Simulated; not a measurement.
**CaAlSiH: ab initio molecular dynamics**

Method: DFT PBE, scalar-relativistic, plane waves, PAW. The runs took a 420 eV cutoff, a shifted (0.5, 0.5, 0.5 steps) 2×2×2 mesh and Fermi–Dirac smearing (0.039 eV). The mesh is coarse. No spin polarisation.

16 atoms, starting at 1.01 times the perfect crystal's volume (space group P3m1, the cell as given, not relaxed at this level); constant energy, velocities drawn at 450 K, fixed cell; 106 steps of 0.5 fs. The run is short and not equilibrated.

First frame:

```yaml
crystal:
  lattice:
    - [4.15705, 0.00000, -4.71383]
    - [4.15705, 0.00000, 4.71383]
    - [0.00000, -7.20021, 0.00000]
  atoms:
    - { symbol: Ca, position: [0.25004, 0.24996, 0.50000] }
    - { symbol: Ca, position: [0.00004, 0.99996, 0.00000] }
    - { symbol: Ca, position: [0.75004, 0.74996, 0.50000] }
    - { symbol: Ca, position: [0.50004, 0.49996, 0.00000] }
    - { symbol: Al, position: [0.27144, 0.72856, 0.33333] }
    - { symbol: Al, position: [0.02144, 0.47856, 0.83333] }
    - { symbol: Al, position: [0.77144, 0.22856, 0.33333] }
    - { symbol: Al, position: [0.52144, 0.97856, 0.83333] }
    - { symbol: Si, position: [0.96705, 0.53295, 0.16667] }
    - { symbol: Si, position: [0.71705, 0.28295, 0.66667] }
    - { symbol: Si, position: [0.46705, 0.03295, 0.16667] }
    - { symbol: Si, position: [0.21705, 0.78295, 0.66667] }
    - { symbol: H, position: [0.45811, 0.54189, 0.33333] }
    - { symbol: H, position: [0.20811, 0.29189, 0.83333] }
    - { symbol: H, position: [0.95811, 0.04189, 0.33333] }
    - { symbol: H, position: [0.70811, 0.79189, 0.83333] }
```

```yaml
Mean_temperature_over_the_second_half: 183 K
Mean_pressure_over_the_second_half_kinetic_part_included: 0.0 GPa
Mean_potential_energy_above_the_perfect_crystal_as_given_at_volume_ratio_1;_besides_heat_the_difference_comes_from_the_crystal's_own_forces_of_up_to_0.16_eV/Å;_its_own_run_had_another_smearing_without_effect_beside_its_gap: 33 meV/atom
Drift_of_the_conserved_energy_over_the_run: 0.028 meV/atom
Mean-square_drift_of_Al_from_first_to_last_step_mean_shift_of_all_atoms_removed: 0.03 Å²
Mean-square_drift_of_Ca_from_first_to_last_step_mean_shift_of_all_atoms_removed: 0.03 Å²
Mean-square_drift_of_H_from_first_to_last_step_mean_shift_of_all_atoms_removed: 0.07 Å²
Mean-square_drift_of_Si_from_first_to_last_step_mean_shift_of_all_atoms_removed: 0.03 Å²
```

Pair distribution functions g(r), second half of the run, up to half the cell's height:

```
r (Å) Al-Ca Al-H  Al-Si Ca-H
 1.55    0.0   0.0    0.0   0.0
 1.65    0.0   2.3    0.0   0.0
 1.75    0.0  10.7    0.0   0.0
 1.85    0.0   3.4    0.0   0.0
 1.95    0.0   1.4    0.0   0.0
 2.05    0.0   0.0    0.0   0.6
 2.15    0.0   0.0    0.0   0.7
 2.25    0.0   0.0    0.0   2.0
 2.35    0.0   0.0    6.6   6.2
 2.45    0.0   0.0   17.1   9.9
 2.55    0.0   0.0    4.4   8.4
 2.65    0.0   0.0    0.0   0.4
 2.75    0.0   1.0    0.0   0.2
 2.85    0.0   3.2    0.0   0.0
 2.95    0.0   0.4    0.0   0.0
 3.05    1.0   0.3    0.0   0.0
```

Along the run (potential energy from its first value; pressure with the kinetic part):

```csv
t (fs),T (K),ΔE_pot (meV/atom),P (GPa)
0.0,450,0.0,-0.3
2.0,432,2.2,-0.4
4.0,390,7.3,-0.4
6.0,341,13.2,-0.4
8.0,300,18.2,-0.3
10.0,276,21.2,-0.3
12.0,270,21.8,-0.2
14.0,277,21.0,-0.1
16.0,284,20.2,0.1
18.0,274,21.4,0.2
20.0,245,24.8,0.4
22.0,218,28.2,0.4
24.0,211,28.9,0.4
26.0,216,28.3,0.2
28.0,212,28.9,0.0
30.0,195,31.0,-0.1
32.0,178,33.0,-0.2
34.0,171,33.9,-0.3
36.0,177,33.1,-0.3
38.0,192,31.3,-0.3
40.0,208,29.3,-0.2
42.0,217,28.3,-0.1
44.0,212,28.9,0.1
46.0,193,31.1,0.2
48.0,164,34.6,0.4
50.0,134,38.3,0.5
52.0,117,40.4,0.6
```

Cost: 1 run of about 3.4 core-minutes (earlier runs that led there not counted), on Intel Xeon 6975P-C (Granite Rapids) (shared hosts).